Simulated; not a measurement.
## YSF — ³³S NMR of the central transition

Cell: a structure deposited in the COD, ions relaxed with PBE at fixed cell.

```cif
data_YSF
_symmetry_space_group_name_H-M 'P6_3/mmc'
_symmetry_Int_Tables_number 194
_cell_length_a 4.0513
_cell_length_b 4.0513
_cell_length_c 16.6700
_cell_angle_alpha 90.000
_cell_angle_beta 90.000
_cell_angle_gamma 120.000
loop_
_atom_site_label
_atom_site_type_symbol
_atom_site_symmetry_multiplicity
_atom_site_Wyckoff_symbol
_atom_site_fract_x
_atom_site_fract_y
_atom_site_fract_z
Y1 Y 2 c 0.3333 0.6667 0.2500
Y3 Y 2 a 0.0000 0.0000 0.0000
S S 4 f 0.3333 0.6667 0.0856
F9 F 2 d 0.3333 0.6667 0.7500
F11 F 2 b 0.0000 0.0000 0.2500
```

One atom of each set is listed.

Level of theory: DFT, PBE, plane waves and PAW, scalar-relativistic, 420 eV cutoff, Γ-centred 7×7×2 k-points, Fermi–Dirac smearing 0.02 eV.

³³S has I = 3/2 and Q = -69.40 mb (Pyykkö 2018); at 16.4 T its Larmor frequency is ν₀ = 53.7 MHz. Only the quadrupole interaction is simulated: positions count from each site's isotropic chemical shift, and J coupling is left out, as are shift anisotropy and dipolar coupling, which fast spinning averages.

Question: Simulate the second-order pattern (fast magic-angle spinning, Gaussian broadening 0.06 kHz) of site S (4 Y at 2.74 Å).

Answer: The calculation gives C_Q = -1.52 MHz and η = 0.00, so ν_Q = 0.760 MHz and the centre of gravity lies at -20.1 ppm (-1.08 kHz).

(offset (kHz), height): (-2.786, 0), (-2.676, 4), (-2.567, 6), (-2.457, 6), (-2.347, 7), (-2.237, 7), (-2.127, 7), (-2.017, 7), (-1.907, 8), (-1.797, 8), (-1.687, 83), (-1.577, 73), (-1.467, 54), (-1.357, 48), (-1.247, 44), (-1.137, 44), (-1.027, 43), (-0.917, 45), (-0.807, 48), (-0.697, 54), (-0.588, 65), (-0.478, 100), (-0.368, 89), (-0.258, 0)

An axis of threefold or higher order runs through S, so V_zz lies along it and η is zero.

Without spin–orbit coupling (the program notes it for Y) the gradients can shift by some per cent, and by up to a factor of two, as the program warns.

A run of the calculation behind this (12 atoms in its input) took 70 s of wall time on one thread of Arm Neoverse N1. Launch command: `dft run input.yaml --threads 1 --pin off --max-ram 2560MiB --backend cpu --events-out ev --progress --plain --runs-dir out`. The host was shared with other jobs. The program was a development build.
